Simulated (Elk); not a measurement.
CaO:

```xyz
2
Lattice="0.0000 2.4036 2.4036 2.4036 0.0000 2.4036 2.4036 2.4036 0.0000" Properties=species:S:1:pos:R:3 pbc="T T T"
Ca    0.0000    0.0000    0.0000
O     2.4036    2.4036    2.4036
```

The cell is a database's computed one.

Base run:

* Program: Elk 11.2.3 (patched build)
* Functional: TB-mBJ
* Potentials or basis: APW+lo
* rgkmax: 8
* k mesh: 10 × 10 × 10
* Occupations: fermi-dirac, width 0.05 eV
* Spin: no spin polarisation

Its results: band gap on the k mesh 5.21 eV, indirect (least direct gap 5.53 eV).

Question: The run is repeated on the same cell with these changes: functional from TB-mBJ to PBE. What comes out?

Answer: Band gap on the k mesh 3.66 eV, indirect (least direct gap 4.04 eV).

Caveats: this is a model potential without an energy functional, so only levels have meaning (some runs).

Not every run made on this cell is shown here.

Timing: of two timed runs behind this (inputs of 2 atoms), the shorter took 4.3 s of wall time and the longer 67 s, on 2 to 4 threads of AMD EPYC 9R45 (Zen 5) or Intel Xeon Platinum 8259CL (Skylake/Cascade Lake). The hosts were shared with other jobs.
